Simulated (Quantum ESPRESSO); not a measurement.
# GaAs: valence-band photoemission, part 2 of 9

Aim: the valence spectrum of GaAs from He I to hard X-rays, and which orbitals make each feature.

What experiments report for this system:
- Spin–orbit splitting, cubic Dresselhaus coefficient gamma of the conduction band, H = gamma sum sigma_i k_i (k_{i+1}^2 - k_{i+2}^2); spin splitting is twice the precession term: 24 eV A3 (earlier experiment quoted by the authors; bulk GaAs; Literature value quoted in passing in the theory discussion; factor-of-two convention (gamma versus 2 gamma) differs between sources; sign not determined). Quoted in “Weak Antilocalization and Spin Precession in Quantum Wells”, 1996, arxiv:cond-mat/9602068.
- Band energy, binding energy of the Ga-dominated valence-band density-of-states peak, Fermi level placed at mid-gap: 7.8 eV (angle-integrated standing-wave hard X-ray photoemission at about 2.7 keV; undoped (001) single crystal, HCl etched; approximate peak position used to align experiment and theory; 20 K; Energy zero not measured: Fermi level placed at middle of calculated gap, axis calibrated on valence band maximum; peak used to align with theory; resolution about 0.3 eV). “Element- and momentum-resolved electronic structure of the dilute magnetic semiconductor manganese doped gallium arsenide”, 2018, pmc:6098022.

Quantum ESPRESSO 7.5; DFT, PBEsol, plane waves, ultrasoft GBRV pseudopotentials, scalar-relativistic (the session's first sound run).

So far. Step 2 (The base run: self-consistent run): At this level the gap is 0.45 eV on the k-mesh of the self-consistent run, which can miss the band edges.

### 3. The base run: levels for the DOS

The levels for the density of states are solved on the fixed potential, without another SCF cycle.

Input file nscf.in:

```
&control
  calculation = 'nscf'
  prefix = 'pes'
  outdir = './tmp'
  pseudo_dir = './pp'
  verbosity = 'high'
/
&system
  ibrav = 0
  nat = 2
  ntyp = 2
  ecutwfc = 40.0
  ecutrho = 200.0
  occupations = 'smearing'
  nbnd = 20
  smearing = 'fd'
  degauss = 0.00367
/
&electrons
  conv_thr = 1.2e-08
  mixing_beta = 0.5
  electron_maxstep = 120
  diago_full_acc = .true.
/
ATOMIC_SPECIES
As 74.9216 as_pbesol_v1.uspp.F.UPF
Ga 69.7230 ga_pbesol_v1.4.uspp.F.UPF
CELL_PARAMETERS angstrom
 0.000000000 2.826850000 2.826850000
 2.826850000 0.000000000 2.826850000
 2.826850000 2.826850000 0.000000000
ATOMIC_POSITIONS crystal
As 0.750000000 0.750000000 0.750000000
Ga 0.000000000 0.000000000 0.000000000
K_POINTS automatic
18 18 18 0 0 0
```

On the command line:

```console
$ OMP_NUM_THREADS=1 mpirun -n 4 pw.x -nk 4 -in nscf.in > nscf.out
```

Log:

```text
[banner, memory and clock lines left out]
Program PWSCF v.7.5 starts

          URL

     Atomic positions and unit cell read from directory:
     ./tmp/pes.save/

     Message from routine setup:
     using ibrav=0 with symmetry is DISCOURAGED, use correct ibrav instead

     G-vector sticks info

     bravais-lattice index     =            0
     lattice parameter (alat)  =       7.5547  a.u.
     unit-cell volume          =     304.8842 (a.u.)^3
     number of atoms/cell      =            2
     number of atomic types    =            2
     number of electrons       =        24.00
     number of Kohn-Sham states=           20
     kinetic-energy cutoff     =      40.0000  Ry
     charge density cutoff     =     200.0000  Ry
     Exchange-correlation= SLA  PW   PSX  PSC
                           (   1   4  10   8   0   0   0)

     celldm(1)=   7.554690  celldm(2)=   0.000000  celldm(3)=   0.000000
     celldm(4)=   0.000000  celldm(5)=   0.000000  celldm(6)=   0.000000

     crystal axes: (cart. coord. in units of alat)
               a(1) = (   0.000000   0.707107   0.707107 )
               a(2) = (   0.707107   0.000000   0.707107 )
               a(3) = (   0.707107   0.707107   0.000000 )

     reciprocal axes: (cart. coord. in units 2 pi/alat)
               b(1) = ( -0.707107  0.707107  0.707107 )
               b(2) = (  0.707107 -0.707107  0.707107 )
               b(3) = (  0.707107  0.707107 -0.707107 )

     PseudoPot. # 1 for As read from file:
     ./pp/as_pbesol_v1.uspp.F.UPF
     Pseudo is Ultrasoft + core correction, Zval =  5.0
     Generated by new atomic code, or converted to UPF format
     Using radial grid of  875 points,  6 beta functions with:
                l(1) =   0
                l(2) =   0
                l(3) =   1
                l(4) =   1
                l(5) =   2
                l(6) =   2
     Q(r) pseudized with  8 coefficients,  rinner =    1.300   1.300   1.300
                                                       1.300   1.300

     PseudoPot. # 2 for Ga read from file:
     ./pp/ga_pbesol_v1.4.uspp.F.UPF
     Pseudo is Ultrasoft + core correction, Zval = 19.0
     Generated by new atomic code, or converted to UPF format
     Using radial grid of  871 points,  6 beta functions with:
                l(1) =   0
                l(2) =   0
                l(3) =   1
                l(4) =   1
                l(5) =   2
                l(6) =   2
     Q(r) pseudized with  8 coefficients,  rinner =    1.250   1.250   1.250
                                                       1.250   1.250

     atomic species   valence    mass     pseudopotential
     As                5.00    74.92160     As( 1.00)
     Ga               19.00    69.72300     Ga( 1.00)

     24 Sym. Ops. (no inversion) found

                                    s                        frac. trans.

      isym =  1     identity

 cryst.   s( 1) = (     1          0          0      )
                  (     0          1          0      )
                  (     0          0          1      )

 cart.    s( 1) = (  1.0000000 -0.0000000  0.0000000 )
                  ( -0.0000000  1.0000000  0.0000000 )
                  ( -0.0000000  0.0000000  1.0000000 )

      isym =  2     180 deg rotation - cart. axis [0,0,1]

 cryst.   s( 2) = (     0          1         -1      )
                  (     1          0         -1      )
                  (     0          0         -1      )

 cart.    s( 2) = ( -1.0000000  0.0000000  0.0000000 )
                  (  0.0000000 -1.0000000  0.0000000 )
                  (  0.0000000 -0.0000000  1.0000000 )

      isym =  3     180 deg rotation - cart. axis [0,1,0]

 cryst.   s( 3) = (     0         -1          1      )
                  (     0         -1          0      )
                  (     1         -1          0      )

 cart.    s( 3) = ( -1.0000000 -0.0000000 -0.0000000 )
                  (  0.0000000  1.0000000 -0.0000000 )
                  (  0.0000000  0.0000000 -1.0000000 )

      isym =  4     180 deg rotation - cart. axis [1,0,0]

 cryst.   s( 4) = (    -1          0          0      )
                  (    -1          0          1      )
                  (    -1          1          0      )

 cart.    s( 4) = (  1.0000000  0.0000000 -0.0000000 )
                  ( -0.0000000 -1.0000000 -0.0000000 )
                  ( -0.0000000 -0.0000000 -1.0000000 )

      isym =  5     120 deg rotation - cart. axis [-1,-1,-1]

 cryst.   s( 5) = (     0          0          1      )
[...]
cart.    s( 5) = (  0.0000000  1.0000000 -0.0000000 )
[...]
isym =  6     120 deg rotation - cart. axis [-1,1,1]

 cryst.   s( 6) = (     1         -1          0      )
[...]
cart.    s( 6) = ( -0.0000000 -1.0000000 -0.0000000 )
[...]
isym =  7     120 deg rotation - cart. axis [1,1,-1]

 cryst.   s( 7) = (    -1          1          0      )
[...]
cart.    s( 7) = ( -0.0000000  1.0000000  0.0000000 )
[...]
isym =  8     120 deg rotation - cart. axis [1,-1,1]

 cryst.   s( 8) = (     0          0         -1      )
[...]
cart.    s( 8) = (  0.0000000 -1.0000000  0.0000000 )
[...]
isym =  9     120 deg rotation - cart. axis [1,1,1]

 cryst.   s( 9) = (     0          1          0      )
[...]
cart.    s( 9) = ( -0.0000000  0.0000000  1.0000000 )
[...]
isym = 10     120 deg rotation - cart. axis [-1,1,-1]

 cryst.   s(10) = (    -1          0          1      )
[...]
cart.    s(10) = (  0.0000000 -0.0000000  1.0000000 )
[...]
isym = 11     120 deg rotation - cart. axis [1,-1,-1]

 cryst.   s(11) = (     1          0         -1      )
[...]
cart.    s(11) = (  0.0000000  0.0000000 -1.0000000 )
[...]
isym = 12     120 deg rotation - cart. axis [-1,-1,1]

 cryst.   s(12) = (     0         -1          0      )
[...]
cart.    s(12) = ( -0.0000000 -0.0000000 -1.0000000 )
[...]
isym = 13     inv. 180 deg rotation - cart. axis [1,1,0]

 cryst.   s(13) = (     1          0         -1      )
[...]
cart.    s(13) = (  0.0000000 -1.0000000  0.0000000 )
[...]
isym = 14     inv. 180 deg rotation - cart. axis [1,-1,0]

 cryst.   s(14) = (     0          1          0      )
[...]
cart.    s(14) = ( -0.0000000  1.0000000  0.0000000 )
[...]
isym = 15     inv.  90 deg rotation - cart. axis [0,0,-1]

[...]
-5.4568   5.4173   6.9616   6.9616   8.6462  11.1429  11.1429  11.1750
    15.3901  16.4969  16.4969  18.0169

     occupation numbers
     1.0000   1.0000   1.0000   1.0000   1.0000   1.0000   1.0000   1.0000
     1.0000   1.0000   0.9999   0.9999   0.0000   0.0000   0.0000   0.0000
     0.0000   0.0000   0.0000   0.0000

          k = 0.1179 0.1179-0.1179 (  1315 PWs)   bands (ev):

   -86.9614 -86.9614 -86.9614  -7.6026  -7.5728  -7.5728  -7.4980  -7.4980
    -5.2797   4.4161   6.7719   6.7719   8.7355  11.4071  11.4071  11.7767
    15.9795  16.1650  16.1650  17.8737

     occupation numbers
     1.0000   1.0000   1.0000   1.0000   1.0000   1.0000   1.0000   1.0000
     1.0000   1.0000   1.0000   1.0000   0.0000   0.0000   0.0000   0.0000
     0.0000   0.0000   0.0000   0.0000

          k = 0.1571 0.1571-0.1571 (  1323 PWs)   bands (ev):

[...]
16.0788  16.0800  16.0800  18.4799

     occupation numbers
[...]
0.0000   0.0000   0.0000   0.0000

          k = 0.1964 0.1964-0.1964 (  1311 PWs)   bands (ev):

[...]
15.8804  16.2945  16.2945  19.5712

     occupation numbers
[...]
0.0000   0.0000   0.0000   0.0000

          k = 0.2357 0.2357-0.2357 (  1308 PWs)   bands (ev):

[...]
15.7861  16.8006  16.8006  20.5761

     occupation numbers
[...]
0.0000   0.0000   0.0000   0.0000

          k = 0.2750 0.2750-0.2750 (  1299 PWs)   bands (ev):

[...]
16.1785  17.5389  17.5389  20.7486

     occupation numbers
[...]
0.0000   0.0000   0.0000   0.0000

          k = 0.3143 0.3143-0.3143 (  1311 PWs)   bands (ev):

[...]
occupation numbers
[...]
k =-0.3536-0.3536 0.3536 (  1308 PWs)   bands (ev):

[...]
occupation numbers
[...]
k = 0.0786 0.0000-0.0000 (  1299 PWs)   bands (ev):

[...]
occupation numbers
[...]
k = 0.1179 0.0393-0.0393 (  1305 PWs)   bands (ev):

[...]
occupation numbers
[...]
k = 0.1571 0.0786-0.0786 (  1311 PWs)   bands (ev):

[...]
occupation numbers
[...]
k = 0.1964 0.1179-0.1179 (  1319 PWs)   bands (ev):

[...]
occupation numbers
[...]
k = 0.2357 0.1571-0.1571 (  1317 PWs)   bands (ev):

[...]
occupation numbers
[...]
k = 0.2750 0.1964-0.1964 (  1310 PWs)   bands (ev):

[...]
occupation numbers
[...]
k = 0.3143 0.2357-0.2357 (  1303 PWs)   bands (ev):

[...]
k = 0.3536 0.2750-0.2750 (  1302 PWs)   bands (ev):

[...]
k =-0.3143-0.3928 0.3928 (  1303 PWs)   bands (ev):

[...]
k =-0.2750-0.3536 0.3536 (  1304 PWs)   bands (ev):

[...]
k =-0.2357-0.3143 0.3143 (  1301 PWs)   bands (ev):

[...]
k =-0.1964-0.2750 0.2750 (  1301 PWs)   bands (ev):

[...]
k =-0.1571-0.2357 0.2357 (  1308 PWs)   bands (ev):

[...]
k =-0.1179-0.1964 0.1964 (  1312 PWs)   bands (ev):

[...]
k =-0.0786-0.1571 0.1571 (  1305 PWs)   bands (ev):

[...]
k =-0.0393-0.1179 0.1179 (  1305 PWs)   bands (ev):

[...]
k =-0.0000-0.0786 0.0786 (  1307 PWs)   bands (ev):

[...]
k =-0.2750-0.4321 0.4321 (  1309 PWs)   bands (ev):

[...]
k =-0.2357-0.3928 0.3928 (  1303 PWs)   bands (ev):

[...]
k =-0.1964-0.3536 0.3536 (  1301 PWs)   bands (ev):

[...]
k =-0.1571-0.3143 0.3143 (  1303 PWs)   bands (ev):

[...]
k =-0.1179-0.2750 0.2750 (  1309 PWs)   bands (ev):

[...]
k =-0.0786-0.2357 0.2357 (  1306 PWs)   bands (ev):

[...]
k = 0.0000-0.2357 0.2357 (  1313 PWs)   bands (ev):

[...]
k = 0.3928-0.0000 0.0000 (  1307 PWs)   bands (ev):

[...]
k = 0.0000-0.3928 0.3928 (  1300 PWs)   bands (ev):

[...]
k = 0.5500-0.0000 0.0000 (  1298 PWs)   bands (ev):

[...]
k = 0.0000-0.5500 0.5500 (  1298 PWs)   bands (ev):

[...]
k =-0.7071 0.0000 0.0000 (  1298 PWs)   bands (ev):

[...]
k = 0.3536 0.1179-0.0393 (  1312 PWs)   bands (ev):

[...]
k = 0.3928 0.1571-0.0786 (  1303 PWs)   bands (ev):

[...]
k = 0.4321 0.1964-0.1179 (  1298 PWs)   bands (ev):

[...]
k = 0.0000-0.2357 0.3143 (  1311 PWs)   bands (ev):

[...]
k = 0.3928 0.0786 0.0000 (  1304 PWs)   bands (ev):

[...]
k = 0.4321 0.1179-0.0393 (  1300 PWs)   bands (ev):

[...]
k = 0.4714 0.1571-0.0786 (  1296 PWs)   bands (ev):

[...]
k = 0.0000-0.3143 0.3928 (  1307 PWs)   bands (ev):

[...]
k = 0.4714 0.0786-0.0000 (  1303 PWs)   bands (ev):

[...]
k = 0.5107 0.1179-0.0393 (  1298 PWs)   bands (ev):

[...]
k =-0.0786-0.4714 0.5500 (  1298 PWs)   bands (ev):

[...]
k =-0.0393-0.4321 0.5107 (  1302 PWs)   bands (ev):

[...]
k =-0.0000-0.3928 0.4714 (  1305 PWs)   bands (ev):

[...]
k = 0.5500 0.0786 0.0000 (  1299 PWs)   bands (ev):

[...]
k =-0.1179-0.5893 0.6678 (  1302 PWs)   bands (ev):

[...]
occupation numbers
[...]
k =-0.0786-0.5500 0.6285 (  1303 PWs)   bands (ev):

[...]
occupation numbers
[...]
k =-0.0393-0.5107 0.5893 (  1292 PWs)   bands (ev):

[...]
occupation numbers
[...]
k = 0.0000-0.4714 0.5500 (  1294 PWs)   bands (ev):

[...]
occupation numbers
[...]
k =-0.0786-0.6285 0.7071 (  1300 PWs)   bands (ev):

[...]
17.8683  19.8310  20.3863  21.0768

     occupation numbers
[...]
0.0000   0.0000   0.0000   0.0000

          k =-0.0393-0.5893 0.6678 (  1301 PWs)   bands (ev):

[...]
17.8023  19.5606  20.1721  21.2663

     occupation numbers
[...]
0.0000   0.0000   0.0000   0.0000

          k = 0.0000-0.5500 0.6285 (  1298 PWs)   bands (ev):

[...]
17.2817  18.9116  20.5676  21.8967

     occupation numbers
     1.0000   1.0000   1.0000   1.0000   1.0000   1.0000   1.0000   1.0000
     1.0000   1.0000   1.0000   1.0000   0.0000   0.0000   0.0000   0.0000
     0.0000   0.0000   0.0000   0.0000

          k =-0.7071 0.0786-0.0000 (  1306 PWs)   bands (ev):

   -86.9614 -86.9613 -86.9612  -7.6924  -7.5305  -7.5298  -7.5221  -7.4851
    -3.0726   0.3248   4.3392   4.3616   8.7491   8.9750  16.7979  16.8398
    18.0602  19.7316  20.5156  20.5996

     occupation numbers
     1.0000   1.0000   1.0000   1.0000   1.0000   1.0000   1.0000   1.0000
     1.0000   1.0000   1.0000   1.0000   0.0000   0.0000   0.0000   0.0000
     0.0000   0.0000   0.0000   0.0000

          k = 0.3143 0.1571-0.0000 (  1307 PWs)   bands (ev):

   -86.9614 -86.9613 -86.9613  -7.6379  -7.5611  -7.5587  -7.5048  -7.4932
    -4.6898   2.9018   5.0604   6.0756  10.0607  10.5031  12.5584  13.0028
```

The job ended after 16 s (4 MPI ranks of Arm Neoverse V2, shared host; 65 s of CPU time).

Numbers from this step:

```
Fermi energy : 7.450 eV
```

(Part 2 of 9 ends here.)

[Logs are printed without paths, hosts, clocks, repeated set-up lines and the standing remarks that a program may print on its own settings, such as how far it seeks lower states.]

[Hosts, paths, dates, database ids (printed as entryN), source tags and the programs' standing remarks are cut or masked in the printed files.]

[Maps of the electrostatic potential energy from the unnamed code leave out the sawtooth potential of an applied field or a dipole correction, so their vacuum need not be flat; work functions include it.]

[Peak lists hold at most the 14 tallest peaks of each spectrum; further lines can be left out.]
